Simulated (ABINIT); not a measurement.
# Mo2C (P-3m1) in ABINIT: a series of runs, part 2 of 2

ABINIT 10.8.3 (patched build). Earlier steps stand in the parts before.

## Step 4: Relaxation of cell and atoms, PBEsol

The input, run.abi:

```
# Pseudopotentials
pp_dirpath "./"
pseudos "Mo.upf, C.upf"

# Structure
acell 3*1.0
rprim
     5.7750969593     0.0000000000     0.0000000000
    -2.8875484796     5.0013806760     0.0000000000
     0.0000000000     0.0000000000     8.7663579505
ntypat 2
znucl 42 6
natom 3
typat 1 1 2
chkprim 0
chksymtnons 0
tolsym 1.0e-6
xred
            2/3            1/3   0.7502315700
            1/3            2/3   0.2497684300
            0.0            0.0            1/2

# Plane-wave basis
ecut 1115.666836 eV
ecutsm 0.5

# k points
kptopt 1
ngkpt 8 8 4
nshiftk 1
shiftk 0.0 0.0 0.0

# Exchange and correlation
ixc -116133

# Bands and occupations
nband 20
occopt 3
tsmear 0.05 eV

# SCF cycle
nstep 80
tolvrs 1.0e-12

# Output
iomode 3
prteig 0
prtebands 0
prtwf 0
prtden 0

# Relaxation
ionmov 2
optcell 2
ntime 50
tolmxf 2.0e-5
dilatmx 1.08
```

Potentials or basis: PseudoDojo NC SR PBEsol v0.4.1 standard.

Started as:

```console
$ mpirun --bind-to none -np 4 abinit run.abi > log 2>&1
```

run.abo:

```text
.Version 10.8.3 of ABINIT
 Symmetries : space group P-3 m 1 (#164); Bravais hP (primitive hexag.)
================================================================================
 Values of the parameters that define the memory need of the present run
     intxc =       0    ionmov =       2      iscf =       7    lmnmax =       6
     lnmax =       6     mgfft =      60  mpssoang =       3    mqgrid =    3001
     natom =       3  nloc_mem =       1    nspden =       1   nspinor =       1
    nsppol =       1      nsym =      12    n1xccc =    2501    ntypat =       2
    occopt =       3   xclevel =       2
       mpw =        4030          nfft =       77760          nkpt =          35
================================================================================
================================================================================

--------------------------------------------------------------------------------
------------- Echo of variables that govern the present computation ------------
--------------------------------------------------------------------------------
 -outvars: echo values of preprocessed input variables --------
            acell      1.0000000000E+00  1.0000000000E+00  1.0000000000E+00 Bohr
              amu      9.59400000E+01  1.20110000E+01
          chkprim           0
      chksymtnons           0
          dilatmx      1.08000000E+00
             ecut      4.10000000E+01 Hartree
           ecutsm      5.00000000E-01 Hartree
           ionmov           2
              ixc     -116133
         kptrlatt        8    0    0      0    8    0      0    0    4
          kptrlen      3.50654318E+01
            natom           3
            nband          20
            ngfft          36      36      60
             nkpt          35
            nstep          80
             nsym          12
            ntime          50
           ntypat           2
           occopt           3
          optcell           2
           prtden           0
        prtebands           0
           prteig           0
            prtwf           0
            rprim      5.7750969593E+00  0.0000000000E+00  0.0000000000E+00
                      -2.8875484796E+00  5.0013806760E+00  0.0000000000E+00
                       0.0000000000E+00  0.0000000000E+00  8.7663579505E+00
[... 829 lines left out ...]
 frms,max,avg= 2.1193883E-04 4.4959016E-04   0.000E+00  0.000E+00  0.000E+00 e/A
 length scales=  5.753449375900  5.753449375813  8.686481908622 bohr
              =  3.044594291745  3.044594291699  4.596688265846 angstroms
 Fermi (or HOMO) energy (hartree) =   0.60244   Average Vxc (hartree)=  -0.50321
 Eigenvalues (hartree) for nkpt=  35  k points:
 kpt#   1, nband= 20, wtk=  0.00391, kpt=  0.0000  0.0000  0.0000 (reduced coord)
  -1.65798   -1.65129   -0.72556   -0.69762   -0.69762   -0.69171   -0.69171   -0.68548
   0.12004    0.33088    0.41274    0.41274    0.51210    0.55455    0.55455    0.55528
   0.56142    0.56142    0.62292    0.62292
      occupation numbers for kpt#   1
   2.00000    2.00000    2.00000    2.00000    2.00000    2.00000    2.00000    2.00000
   2.00000    2.00000    2.00000    2.00000    2.00000    2.00000    2.00000    2.00000
   2.00000    2.00000    0.00003    0.00003
 prteigrs : prtvol=0 or 1, do not print more k-points.

--- !EnergyTerms
iteration_state     : {dtset: 1, itime: 7, icycle: 1, }
comment             : Components of total free energy in Hartree
kinetic             :  4.85255247741799E+01
hartree             :  1.96339732577783E+01
xc                  : -2.26481224631666E+01
Ewald energy        : -1.24374627376990E+02
psp_core            :  4.65814804310754E+00
local_psp           : -8.93365419459060E+01
non_local_psp       :  1.69703668600965E+01
internal            : -1.46571278850901E+02
'-kT*entropy'       : -3.97351936110779E-04
total_energy        : -1.46571676202837E+02
total_energy_eV     : -3.98841849387625E+03
band_energy         : -8.28776545702786E+00
...

 rms coord change=  1.5401E-04   atom, delta coord (reduced):
     1        0.000000000000      0.000000000000     -0.000326698356
     2        0.000000000000      0.000000000000      0.000326698356
     3       -0.000000000000     -0.000000000000      0.000000000000

 Cartesian components of stress tensor (hartree/bohr^3)
  sigma(1 1)=  1.33858571E-07  sigma(3 2)=  0.00000000E+00
  sigma(2 2)=  1.33859110E-07  sigma(3 1)=  0.00000000E+00
  sigma(3 3)=  1.49483650E-07  sigma(2 1)= -1.87010376E-13

-Cartesian components of stress tensor (GPa)         [Pressure= -4.0915E-03 GPa]
- sigma(1 1)=  3.93825513E-03  sigma(3 2)=  0.00000000E+00
- sigma(2 2)=  3.93827099E-03  sigma(3 1)=  0.00000000E+00
- sigma(3 3)=  4.39796083E-03  sigma(2 1)= -5.50203522E-09

== END DATASET(S) ==============================================================
================================================================================

 -outvars: echo values of variables after computation  --------
            acell      5.7534493759E+00  5.7534493758E+00  8.6864819086E+00 Bohr
           etotal     -1.4657167620E+02
            fcart     -6.2400716445E-29 -9.0067676094E-29 -8.7431366106E-06
                      -1.5600179111E-29  4.5033838047E-29  8.7431366106E-06
                       7.8000895556E-29  4.5033838046E-29 -0.0000000000E+00
            rprim      1.0000000000E+00  0.0000000000E+00  0.0000000000E+00
                      -5.0000000000E-01  8.6602540379E-01  0.0000000000E+00
                       0.0000000000E+00  0.0000000000E+00  1.0000000000E+00
           strten      1.3385857108E-07  1.3385911017E-07  1.4948365027E-07
                       0.0000000000E+00  0.0000000000E+00 -1.8701037614E-13
           xangst      1.5222971459E+00  8.7889866694E-01  3.4470789240E+00
                       1.7573149944E-11  1.7577973339E+00  1.1496093419E+00
                       4.5365766032E-29 -2.5738902007E-28  2.2983441329E+00
             xred      6.6666666667E-01  3.3333333333E-01  7.4990487164E-01
                       3.3333333333E-01  6.6666666667E-01  2.5009512836E-01
                      -3.3908575034E-29 -9.7618011325E-29  5.0000000000E-01
 Calculation completed.
```

What came out:

```yaml
Free_energy: -3988.4185 eV
Relaxed_volume: 12.30 Å³/atom
Relaxed_cell: a = 3.045 Å, b = 3.045 Å, c = 4.597 Å, α = 90.00°, β = 90.00°, γ = 120.00°
Space_group_after_relaxing_to_0.05_Å: P-3m1 (No. 164)
Energy_gained_by_relaxing: 3.8 meV/atom
Ionic_steps: 7
Pressure_after_relaxing: 0.0 GPa
Band_gap_on_the_k_mesh: none (metal or under the smearing width)
```

Step by step:
```csv
step,energy change (eV),largest force (eV/Å),pressure (GPa),volume (Å³)
1,0.0000,0.2114,-5.29,37.52
2,-0.0110,0.0239,-0.09,36.92
3,-0.0112,0.0190,0.03,36.90
4,-0.0114,0.0025,0.03,36.90
5,-0.0114,0.0026,0.01,36.90
6,-0.0114,0.0016,0.00,36.90
7,-0.0114,0.0004,0.00,36.90
```

Final structure:
```
CELL_PARAMETERS angstrom
3.04459 0.00000 0.00000
-1.52230 2.63670 0.00000
0.00000 0.00000 4.59669
ATOMIC_POSITIONS crystal
Mo 0.66667 0.33333 0.74990
Mo 0.33333 0.66667 0.25010
C 0.00000 0.00000 0.50000
```

## Step 5: Single point, PBEsol (cell relaxed)

The input, run.abi:

```
# Pseudopotentials
pp_dirpath "./"
pseudos "Mo.upf, C.upf"

# Structure
acell 3*1.0
rprim
     5.7534493687     0.0000000000     0.0000000000
    -2.8767246938     4.9826333139     0.0000000000
     0.0000000000     0.0000000000     8.6864819106
ntypat 2
znucl 42 6
natom 3
typat 1 1 2
xred
     0.6666666700     0.3333333300     0.7499048700
     0.3333333300     0.6666666700     0.2500951300
     0.0000000000     0.0000000000     0.5000000000
chkprim 0
chksymtnons 0
tolsym 1.0e-6

# Plane-wave basis
ecut 41.0

# k points
kptopt 1
ngkpt 8 8 4
nshiftk 1
shiftk 0.0 0.0 0.0

# Exchange and correlation
ixc -116133

# Bands and occupations
nband 20
occopt 3
tsmear 0.00183747

# SCF cycle
nstep 100
tolvrs 1.0e-10

# Output
iomode 3
prtwf 0
prtden 0
prteig 0
prtebands 0
```

Started as:

```console
$ mpirun --bind-to none -np 4 abinit run.abi > log 2>&1
```

Hardware: 4 MPI ranks of Arm Neoverse V2, shared host.

The run converged. Its results:

| Item | Value |
| --- | --- |
| Free energy | -3988.4186 eV |
| Pressure | -0.1 GPa |
| Band gap on the k mesh | none (metal or under the smearing width) |
| Valence electrons inside the program's atomic spheres | Mo 10.53; C 4.21 |

Levels at points of the mesh, in eV from the Fermi level:
| k point | band 14 | band 15 | band 16 | band 17 | band 18 | band 19 |
| --- | --- | --- | --- | --- | --- | --- |
| (0.00, 0.00, 0.00) | -1.30 | -1.30 | -1.28 | -1.12 | -1.12 | 0.56 |
| (0.50, 0.00, 0.00) | -2.74 | -1.29 | 1.12 | 2.02 | 2.61 | 2.65 |
| (0.00, 0.00, 0.50) | -2.18 | -2.18 | -2.04 | 0.75 | 0.75 | 1.36 |
| (0.50, 0.00, 0.50) | -1.87 | -1.48 | -0.42 | 0.73 | 1.51 | 2.06 |

## Step 6: The runs side by side

```csv
task,level,potentials or basis,cell,cutoff (eV),cell freedom (optcell),optimiser (ionmov),cutoff smearing ecutsm (Ha),force stop (Ha/bohr),gap on the mesh (eV),pressure (GPa),largest force (eV/Å)
single point,LDA,PseudoDojo NC SR LDA v0.4.1 standard,as given,952,-,-,-,-,none,-11.1,0.31
single point,PBEsol,PseudoDojo NC SR PBEsol v0.4.1 standard,as given,1007,-,-,-,-,none,-5.7,0.21
relaxation of cell and atoms,PBEsol,PseudoDojo NC SR PBEsol v0.4.1 standard,relaxed,1116,2,2,0.5,2e-05,none,0.0,-
single point,PBEsol,PseudoDojo NC SR PBEsol v0.4.1 standard,cell relaxed,1116,-,-,-,-,none,-0.1,-
```

Alike in all rows: no spin polarisation; k mesh 8 × 8 × 4; smearing fermi-dirac 0.05 eV.

Absolute energies hang on the potentials; compare differences alone.
